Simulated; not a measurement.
Crystal: LiO.

```
O Li
1.0
     2.53812    0.00000    0.00000
     0.00000    2.53812    0.00000
     0.00000    0.00000    2.53812
O Li
1 1
Direct
  0.00000 0.00000 0.00000
  0.50000 0.50000 0.50000
```

The cell comes from a database or a generator and needn't be the stable form of this composition.

Base run:

```yaml
Program: an electronic-structure code
Functional: PBEsol
Potentials_or_basis: all-electron LAPW, scalar-relativistic
Cutoff: 237 eV (chosen from the basis error)
Basis_error_allowed: 0.001 eV/atom
k_mesh: 10 × 10 × 10
Occupations: fermi-dirac, width 0.05 eV
Spin: no spin polarisation
```

Its results: pressure -8.0 GPa.

The run is repeated on the same cell with these changes: functional from PBEsol to LDA. What comes out?

Pressure -12.7 GPa.

LDA binds more tightly than PBEsol, so the same cell stands under less pressure.

Caveats: an odd number of electrons without spin polarisation forces a metal; a magnetic or distorted state may lie lower.

Wall time of the runs with 2 atoms in the input: LDA band structure, 4 s; PBEsol band structure, 4.1 s. They ran on one thread of Arm Neoverse V2. The times give a sense of scale, and aren't a controlled comparison. The hosts were shared with other jobs. The program was a development build.
